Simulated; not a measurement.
All numbers below come from an electronic-structure code, DFT PBE, scalar-relativistic, plane waves, PAW. All cells share a 420 eV cutoff and Γ-centred k meshes spaced at most about 0.3 Å⁻¹ (about 0.25 or finer for metals, 2π included). Spin is collinear.

Temperature and zero-point effects are left out.

Two forms of CrF3 were relaxed alike.

1. (opposed moments near 2.3 μB on the magnetic atoms; signs in the order of the file + − 0 0 0 0 0 0)

```
CELL_PARAMETERS angstrom
2.55175 1.47325 4.43626
-2.55175 1.47325 4.43626
0.00000 -2.94650 4.43626
ATOMIC_POSITIONS crystal
Cr 0.50000 0.50000 0.50000
Cr 0.00000 0.00000 0.00000
F 0.64254 0.85746 0.25000
F 0.14254 0.75000 0.35746
F 0.85746 0.25000 0.64254
F 0.35746 0.14254 0.75000
F 0.75000 0.35746 0.14254
F 0.25000 0.64254 0.85746
```

2. (parallel moments up to 2.5 μB)

```
CELL_PARAMETERS angstrom
5.16945 0.00000 0.00000
-2.58473 4.47688 0.00000
0.00000 0.00000 5.02411
ATOMIC_POSITIONS crystal
Cr 0.33333 0.66667 0.75000
Cr 0.66667 0.33333 0.25000
F 0.00000 0.50000 0.50000
F 0.50000 0.50000 0.50000
F 0.50000 0.00000 0.50000
F 0.00000 0.50000 0.00000
F 0.50000 0.50000 0.00000
F 0.50000 0.00000 0.00000
```

Question: Which would you expect to be lower, and how large is the difference?

Answer: Cell 1 is lower, by 0.30 eV/atom. Cell 1 has the AlF3 type, space group R-3c (No. 167), 12.5 Å³/atom and a gap of 1.74 eV on its mesh; cell 2 has space group P6_3/mmc (No. 194), 14.5 Å³/atom and no gap. Counting F atoms around Cr (those within 1.25 times the shortest such distance or 1.15 times the sum of covalent radii), cell 1 and cell 2 both have Cr 6. Their magnetic states differ too, which can make part of the margin. The denser one is the lower, and pressure would at first widen the difference. Origin: cell 1, reached from a Materials Project cell; cell 2, invented.

Kohn–Sham gaps at this level usually fall short of measured ones. In such compounds of Cr a zero gap at this level may well be an artefact, since no Hubbard U is applied. Another magnetic order may lie lower. Cells relaxed within their symmetry can be saddle points.
